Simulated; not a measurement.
Debugging a calculation of TiCo₃

The input below was meant for crystalline TiCo₃, with PBEsol, plane waves and PAW.

```yaml
crystal:
  lattice:
    - [3.614, 0.0, 0.0]
    - [0.0, 3.614, 0.0]
    - [0.0, 0.0, 3.614]
  atoms:
    - { symbol: Ti, position: [0.0, 0.0, 0.0] }
    - { symbol: Co, position: [0.0, 0.5, 0.5] }
    - { symbol: Co, position: [0.5, 0.0, 0.5], spin: 2.0 }
    - { symbol: Co, position: [0.5, 0.5, 0.0] }
basis:
  ecutwfc: 420
kpoints:
  mp_grid: { grid: [12, 12, 12] }
hamiltonian:
  xc: pbesol
scf:
  occupations: { method: gaussian, width: 0.1 }
output:
  forces: true
  stress: true
  eigenvalues: true
  populations: true
magnetization:
  spin_polarized: false
```

Command:

```bash
dft run input.yaml --threads 1 --pin off --max-ram 2560MiB --backend cpu --events-out ev --progress --plain --runs-dir out
```

From the log:

```text
Error: inconsistent input (magnetization.spin_polarized): false but per-atom `spin:`, `per_species`, `initial_magnetization`, `magnetic_field`, or `spin_locking` is set
```

Problem. What is wrong, and how is it cured?

Solution. The fault is starting moments without spin polarisation. Moments need two spin channels. The cure is spin polarisation switched on.

The change to the input:

```diff
 crystal:
   atoms:
-    - { symbol: Ti, position: [0.0, 0.0, 0.0] }
-    - { symbol: Co, position: [0.0, 0.5, 0.5] }
-    - { symbol: Co, position: [0.5, 0.0, 0.5], spin: 2.0 }
-    - { symbol: Co, position: [0.5, 0.5, 0.0] }
+    - { symbol: Ti, position: [0.0, 0.0, 0.0], spin: -0.41 }
+    - { symbol: Co, position: [0.0, 0.5, 0.5], spin: 1.22 }
+    - { symbol: Co, position: [0.5, 0.0, 0.5], spin: 1.22 }
+    - { symbol: Co, position: [0.5, 0.5, 0.0], spin: 1.22 }
 magnetization:
-  spin_polarized: false
+  spin_polarized: true
```

Result of the mended run: no gap, a pressure of -10.27 GPa.

The mended run took 40 s on 1 thread of Intel(R) Xeon(R) Platinum 8259CL CPU @ 2.50GHz (Skylake/Cascade Lake), with other jobs on the host, peak memory 0.65 GiB.